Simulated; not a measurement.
Runs of the program on SiO2. It takes space group P3_221 (No. 154, trigonal). Conventional cell: a = 4.917 Å, b = 4.917 Å, c = 5.432 Å, α = 90.00°, β = 90.00°, γ = 120.00°. Si (site symmetry 2) has 4 O at 1.61 to 1.62 Å as nearest neighbours. Around O (site symmetry 1) lie 2 Si at 1.61 to 1.62 Å. The cell comes from a database or a generator and needn't be the stable form of this composition.

| level | cutoff (eV) | gap on the mesh (eV) | pressure (GPa) | relaxed volume (Å³/atom) | largest force (eV/Å) |
| --- | --- | --- | --- | --- | --- |
| PBEsol | 420 | (a) | 0.0 | (b) | - |
| BLYP | 420 | (c) | 0.0 | 13.88 | - |
| RPBE | 420 | 5.71 | 0.0 | 13.96 | 0.01 |
| LDA | 420 | 5.82 | 0.0 | 12.24 | - |
| r2SCAN | 500 | 6.59 | 0.0 | 12.64 | 0.01 |
| revPBE | 420 | 5.73 | 0.0 | 13.88 | - |

Alike in all rows: task relaxation of cell and atoms; potentials or basis built-in PAW; no spin polarisation; cell relaxed; k mesh 6 × 6 × 5; smearing fermi-dirac 0.05 eV.

Q: Estimate the missing entries.

A: (a) 5.72; (b) 12.82; (c) 5.60.

Caveats: odd divisions of the mesh miss points on the zone boundary, where band edges often lie, so the gap on the mesh can be too wide; the plane-wave basis is chosen anew once the cell has moved, so the energies of steps on either side of that aren't comparable; the PAW data sets come from PBE, with cores solved anew for the run's functional, which leaves a small shift of forces and pressure.

A k mesh can miss the band edges.

Runs at the PBE level aren't shown here.

Wall times with 9 atoms in the input: PBEsol cell relaxation, 21 s; LDA cell relaxation, 23 s; r2SCAN cell relaxation, 25 s; RPBE cell relaxation, 32 s; revPBE cell relaxation, 39 s; BLYP cell relaxation, 41 s. They ran on 4 threads of Arm Neoverse V1. The times give a sense of scale, and aren't a controlled comparison. The hosts were shared, and the program was a development build.
